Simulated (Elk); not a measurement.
# Bands of YB$_{2}$

```
CELL_PARAMETERS angstrom
3.30420 0.00000 0.00000
-1.65210 2.86152 0.00000
0.00000 0.00000 3.84650
ATOMIC_POSITIONS crystal
Y 0.00000 0.00000 0.00000
B 0.33333 0.66667 0.50000
B 0.66667 0.33333 0.50000
```

Atom numbers follow the list: Y1, B2, B3.

The cell comes from COD entry 1510853, which wasn't checked; take it as a given geometry.

Spin polarisation is left out, and whether a magnetic state lies lower isn't shown here.

Method: DFT, PBE, all-electron APW+lo, Dirac cores, scalar-relativistic bands in Elk 11.2.3 with local patches.

Numerical set-up: a Γ-centred 10×10×8 k mesh, Fermi–Dirac smearing of 0.0272 eV, R·Kmax = 8 on the mean sphere radius, lmax = 10, no spin polarisation; no run of a second program bears this one out, and levels, gaps and moments can depend on Elk's basis and start.

Points in fractions of the reciprocal vectors of this cell: Γ (0, 0, 0), M (0.5, 0, 0), K (0.333, 0.333, 0), A (0, 0, 0.5), L (0.5, 0, 0.5), H (0.333, 0.333, 0.5). The path joins them by straight lines in the order Γ–M–K–Γ–A–L–H–A–L; legs that retrace an earlier one aren't tabulated. Energies are in eV from the Fermi level.

Q: List the levels at H between -14 and 8 eV.

A: -6.86 (×2), -3.23, -0.80 (×2), 6.06, 7.43 (×2), 7.85 (×2), 7.86.

Q: List the levels at Γ between -14 and 8 eV.

A: -10.63, -1.18, -0.69 (×2), -0.57, 5.25, 5.44 (×2), 5.82 (×2), 6.18 (×2), 7.95.

Q: List the levels at L between -14 and 8 eV.

A: -8.00, -5.40, -2.57, -2.08, -0.45, 4.76, 5.42, 7.31, 7.75.

Q: What is the band gap?

A: none: with an odd electron count and no spin polarisation the bands can't all be full, a metal in this set-up (spin order or a larger cell could open a gap).

The Elk run behind this (3 atoms in its input) took 79 s (wall time) on one thread (processor not recorded).
